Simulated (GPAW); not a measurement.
# TiGa (P4/mmm) in GPAW: settings compared, part 2 of 2

GPAW 26.7.0. Earlier steps stand in the parts before.

## Step 4: Electron localisation function, LDA

Input file run.py:

```python
from ase.dft.bandgap import bandgap
from ase.io import read, write
from ase.units import Bohr, GPa
from gpaw import GPAW, PW
from gpaw.elf import elf_from_dft_calculation

atoms = read('TiGa.xyz')

calc = GPAW(mode=PW(600),
            xc='LDA',
            kpts={'size': (9, 9, 7), 'gamma': True},
            occupations={'name': 'methfessel-paxton', 'order': 0, 'width': 0.1},
            nbands=17,
            convergence={'density': 1e-05, 'energy': 1e-05},
            maxiter=150,
            txt='gpaw.txt')
atoms.calc = calc
energy = atoms.get_potential_energy()
forces = atoms.get_forces()
stress = atoms.get_stress()
calc.write('gs.gpw')
write('result.traj', atoms)
print(f'Energy: {energy:.6f} eV')
print('Forces (eV/A):')
print(forces.round(4))
print('Stress (GPa):', (stress / GPa).round(3))
print('Fermi level:', round(calc.get_fermi_level(), 4), 'eV')
print(f'Gap: {bandgap(calc)[0]:.4f} eV, direct: {bandgap(calc, direct=True)[0]:.4f} eV')

# fields on the real-space grid
write('density.cube', atoms, data=calc.get_pseudo_density() * Bohr**3)
write('potential.cube', atoms, data=calc.get_electrostatic_potential())
write('elf.cube', atoms, data=elf_from_dft_calculation(calc).data)
```

Input file TiGa.xyz:

```xyz
2
Lattice="2.7959607906 0.0000000000 0.0000000000 0.0000000000 2.7959607906 0.0000000000 0.0000000000 0.0000000000 3.9528880200" Properties=species:S:1:pos:R:3 pbc="T T T"
Ga     0.0000000000      0.0000000000      0.0000000000
Ti     1.3979803953      1.3979803953      1.9764440100
```

Potentials or basis: the program's PAW data sets (release 1.2.1) made for this functional, pw.

Command:

```sh
> OMP_NUM_THREADS=1 python run.py
```

gpaw.txt:

```text
__  _  _
 | _ |_)|_||  |
 |__||  | ||/\| - 26.7.0

Input parameters:
  mode=PW(ecut=600.0),
  convergence={'density': 1e-05, 'energy': 1e-05},
  kpts=MonkhorstPack(size=(9, 9, 7), gamma=True),
  maxiter=150,
  nbands=17,
  occupations=Occupations(name='methfessel-paxton', order=0, width=0.1),
  xc=XC(name='LDA')

Diagonalizing LCAO Hamiltonian
Converting LCAO to pw mode
   .------.
  /|      |
 * |      |
 | |      |
 | | Ti   |
 | .------.
 |/      /
 Ga-----*

Atoms  # Å, Bohr magnetons
|   | symbol |        x |        y |        z |    initial magnetic moments |
|---|--------|----------|----------|----------|-----------------------------|
| 0 |     Ga | 0.000000 | 0.000000 | 0.000000 | ( 0.0000,  0.0000,  0.0000) |
| 1 |     Ti | 1.397980 | 1.397980 | 1.976444 | ( 0.0000,  0.0000,  0.0000) |

Unit cell  # Å
| periodic |        x |        y |        z |  lengths |    angles |
|----------|----------|----------|----------|----------|-----------|
|      yes | 2.795961 | 0.000000 | 0.000000 | 2.795961 | 90.000000 |
|      yes | 0.000000 | 2.795961 | 0.000000 | 2.795961 | 90.000000 |
|      yes | 0.000000 | 0.000000 | 3.952888 | 3.952888 | 90.000000 |

Number of symmetries: 16
Symmetry operations  # r_c * U_cc + t_c -> r_c
|    | kind |            matrix            |
|----|------|------------------------------|
|  0 |  E   |  1, 0, 0,  0, 1, 0,  0, 0, 1 |
|  1 |  σ   |  1, 0, 0,  0, 1, 0,  0, 0,-1 |
|  2 |  σ   |  1, 0, 0,  0,-1, 0,  0, 0, 1 |
|  3 |  C2  |  1, 0, 0,  0,-1, 0,  0, 0,-1 |
|  4 |  σ   |  0, 1, 0,  1, 0, 0,  0, 0, 1 |
|  5 |  C2  |  0, 1, 0,  1, 0, 0,  0, 0,-1 |
|  6 |  C4  |  0, 1, 0, -1, 0, 0,  0, 0, 1 |
|  7 |  S4  |  0, 1, 0, -1, 0, 0,  0, 0,-1 |
|  8 |  C4  |  0,-1, 0,  1, 0, 0,  0, 0, 1 |
|  9 |  S4  |  0,-1, 0,  1, 0, 0,  0, 0,-1 |
| 10 |  σ   |  0,-1, 0, -1, 0, 0,  0, 0, 1 |
| 11 |  C2  |  0,-1, 0, -1, 0, 0,  0, 0,-1 |
| 12 |  σ   | -1, 0, 0,  0, 1, 0,  0, 0, 1 |
| 13 |  C2  | -1, 0, 0,  0, 1, 0,  0, 0,-1 |
| 14 |  C2  | -1, 0, 0,  0,-1, 0,  0, 0, 1 |
| 15 |  i   | -1, 0, 0,  0,-1, 0,  0, 0,-1 |

BZ-sampling:
  Number of BZ points: 567
  Number of IBZ points: 60

  Monkhorst-Pack size: [9, 9, 7]
  Monkhorst-Pack shift: [0, 0, 0]

K-points  # in reciprocal-cell coordinates
|     |                                coordinates |     weight |
|-----|--------------------------------------------|------------|
|   0 | (  0.00000000,   0.00000000,   0.00000000) | 0.00176367 |
|   1 | (  0.00000000,   0.00000000,   0.14285714) | 0.00352734 |
|   2 | (  0.00000000,   0.00000000,   0.28571429) | 0.00352734 |
|   3 | (  0.00000000,   0.00000000,   0.42857143) | 0.00352734 |
|   4 | (  0.11111111,   0.00000000,   0.00000000) | 0.00705467 |
|   5 | (  0.11111111,   0.00000000,   0.14285714) | 0.01410935 |
|   6 | (  0.11111111,   0.00000000,   0.28571429) | 0.01410935 |
|   7 | (  0.11111111,   0.00000000,   0.42857143) | 0.01410935 |
|   8 | (  0.11111111,   0.11111111,   0.00000000) | 0.00705467 |
|   9 | (  0.11111111,   0.11111111,   0.14285714) | 0.01410935 |
| ... |                                            |            |
|  59 | (  0.44444444,   0.44444444,   0.42857143) | 0.01410935 |

Plane wave coefficients: 1055
Cutoff: 600.0 eV

Spin-components: 1 (collinear spins)
Bands:           17
Projectors:      11
Spin-degeneracy: 2
Datatype:        complex128

Parallelization:
  kpt:    1
  domain: 1
  band:   1

Density:
  Valence electrons: 15.0
  Components: 1
  Grid points: [16 16 24]
  Charge: 0.0  # |e|

Potential:
  Grid points: [16 16 24]

species:
  Ga:
    name:    Gallium
    Z:       31.0
    valence: 3
    core:    28
    charge:  0.0  # [|e|]
    compensation charges:
      type: gauss
      rc: 0.37  # [Å]
      lmax: 2
    cutoffs:
      filter: 2.06  # [Å]
      core: 4.17  # [Å]
    projectors
    | kind |    occ | energy [eV] | rcut [Å] |
    |------|--------|-------------|----------|
    |   4s |  2.000 |      -9.167 |    1.164 |
    |   4p |  1.000 |      -2.734 |    1.164 |
    |    s |        |      18.045 |    1.164 |
    |    p |        |      24.478 |    1.164 |
    |    d |        |       0.000 |    1.164 |

    Using partial waves for Ga as LCAO basis

  Ti:
    name:    Titanium
    Z:       22.0
    valence: 12
    core:    10
    charge:  0.0  # [|e|]
    compensation charges:
      type: gauss
      rc: 0.38  # [Å]
      lmax: 2
    cutoffs:
      filter: 2.23  # [Å]
      core: 1.02  # [Å]
    projectors
    | kind |    occ | energy [eV] | rcut [Å] |
    |------|--------|-------------|----------|
    |   3s |  2.000 |     -62.257 |    1.270 |
    |   4s |  2.000 |      -4.593 |    1.270 |
    |   3p |  6.000 |     -38.791 |    1.058 |
    |   4p |  0.000 |      -1.536 |    1.058 |
    |   3d |  2.000 |      -4.463 |    1.058 |
    |    d |        |      22.748 |    1.058 |

    Using partial waves for Ti as LCAO basis

Reference energy: -75982.005162  # eV

eigensolver:
  PPCG
  Converge bands: occupied
  niter=2

density mixing:
  MSR1-Mixer
  Pratt-step length: 0.05
  Maximum mixing coefficient: 0.75
  Old densities: 10
  SVD Regularization: 0.005
  Good broyden scale: 1.0
  Trust region scale: 1.0
  Backstep threshold: 4.0
  History deletion threshold: 6.0
  Fourier metric: weight=20.0, sigma=0.015

occupation numbers:
  Methfessel-Paxton:
    width: 0.1000  # eV
    order: 0

poisson solver:
  ecut: 4800.0  # eV

xc functional:
  name: None

convergence criteria:
- Maximum integral of absolute [dens]ity change: 1e-05 electrons / valence electron
- Maximum [total energy] change in last 3 cyles: 1e-05 eV / valence electron
- Maximum integral of absolute [eigenst]ate change: 4e-08 eV^2 / valence electron
maximum number of iterations: 150

SCF iterations
|iter     | |      energy | eigst |  dens |
|---------|-|-------------|-------|-------|
|iter:   1| |  -12.309299 | -0.05 |       |
|iter:   2| |  -12.276147 | -2.31 | -1.20 |
|iter:   3| |  -12.107138 | -1.64 | -1.23 |
|iter:   4| |  -12.107811 | -3.42 | -1.89 |
|iter:   5| |  -12.108801 | -3.76 | -2.22 |
|iter:   6| |  -12.107940 | -4.06 | -2.51 |
|iter:   7| |  -12.107943 | -6.32 | -3.60 |
|iter:   8| |  -12.107942c| -7.27 | -3.97 |
|iter:   9| |  -12.107942c| -8.09c| -5.15c|

Converged in 9 steps
Energy contributions relative to reference atoms: (reference = -75982.005162)

Energy contributions:
  Kinetic:          21.518643
  Coulomb:         -17.642403
  Zero:             -0.035570
  External:          0.000000
  Xc:              -15.944912
  Entropy:          -0.007400
  Spinorbit:         0.000000
  ----------------------------
  Free energy:     -12.111642
  Extrapolated:    -12.107942

dipole moment: (-7.189448, -7.189448, -10.164335)  # |e|*Ang

Fermi level: 8.585
Eigenvalues  # (at kpt = [0.000, 0.000, 0.000])
| band index |      eig [eV] | occ [0-2] |
|------------|---------------|-----------|
|          0 |       -47.508 |     2.000 |
|          1 |       -24.250 |     2.000 |
|          2 |       -23.755 |     2.000 |
|          3 |       -23.755 |     2.000 |
|          4 |        -1.687 |     2.000 |
|          5 |         6.886 |     2.000 |
[... 9 lines left out ...]
|         15 |        23.026 |     0.000 |
|         16 |        28.367 |     0.000 |

No gap
No difference between direct/indirect transitions

Forces  # eV/Ang
|        x |       y |       z |
|----------|---------|---------|
| -0.00000 | 0.00000 | 0.00000 |  # Ga   0
|  0.00000 | 0.00000 | 0.00000 |  # Ti   1

Stress tensor  # eV/Ang^3
|        x |        y |        z |
|----------|----------|----------|
| 0.040581 | 0.000000 | 0.000000 |
| 0.000000 | 0.040581 | 0.000000 |
| 0.000000 | 0.000000 | 0.042499 |

# Writing to gs.gpw (mode='')
```

Wall time 18 s (1 thread of Arm Neoverse V1, shared host); peak memory 0.16 GiB.

What came out:

```
Free energy            : -12.1116 eV
Pressure               : -6.6 GPa
Band gap on the k mesh : none (metal or under the smearing width)
```

Stress tensor (GPa, compression positive):
```
-6.50  0.00  0.00
 0.00 -6.50  0.00
 0.00  0.00 -6.81
```

## Step 5: Summary

| task | level | potentials or basis | smearing | gap on the mesh (eV) | pressure (GPa) |
| --- | --- | --- | --- | --- | --- |
| single point | PBE | GPAW PAW data sets (gpaw-data 1.2.1), pw | gaussian 0.02 eV | none | 2.7 |
| single point | PBEsol | PAW data sets generated in the run's folder for this functional, pw | gaussian 0.02 eV | none | -2.3 |
| electron localisation function | LDA | the program's PAW data sets (release 1.2.1) made for this functional, pw | gaussian 0.1 eV | none | -6.6 |

Alike in all rows: no spin polarisation; cell as given; k mesh 9 × 9 × 7; cutoff (eV) 600.

Absolute energies hang on the potentials; compare differences alone.
